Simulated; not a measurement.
**Relativity in InHg**

```
In Hg
1.0
     1.82579    1.05412    4.44260
    -1.82579    1.05412    4.44260
     0.00000   -2.10824    4.44260
In Hg
1 1
Direct
  0.50000 0.50000 0.50000
  0.00000 0.00000 0.00000
```

Atoms are numbered in the order listed.

The conventional cell has a = 3.652 Å, b = 3.652 Å, c = 13.328 Å, α = 90.00°, β = 90.00°, γ = 120.00°. In (atom 1) is surrounded by 6 Hg at 3.06 Å. Around Hg (atom 2) lie 6 In at 3.06 Å.

The cell is the one relaxed in the Materials Project (mp-20132), not relaxed further here; entries there can be hypothetical.

One fixed cell is solved with r²SCAN by LAPW (all electrons) under different relativistic treatments. Pressure is positive in compression.

No spin–orbit coupling, which matters for the heavy atoms here.

Sampling and basis: a Γ-centred 12×12×12 k mesh, Fermi–Dirac smearing of 0.05 eV, basis error target 1 meV/atom, no spin polarisation.

```json
{"setting": "scalar-relativistic", "P (GPa)": "-0.03"}
{"setting": "non-relativistic", "P (GPa)": "3.62"}
{"setting": "scalar-relativistic, inner shells corrected to Dirac", "P (GPa)": "-0.01"}
```

Timing: 3 timed runs behind this (inputs of 2 atoms) took 66 to 93 s of wall time each, on one thread (processor not recorded). The program was a development build.
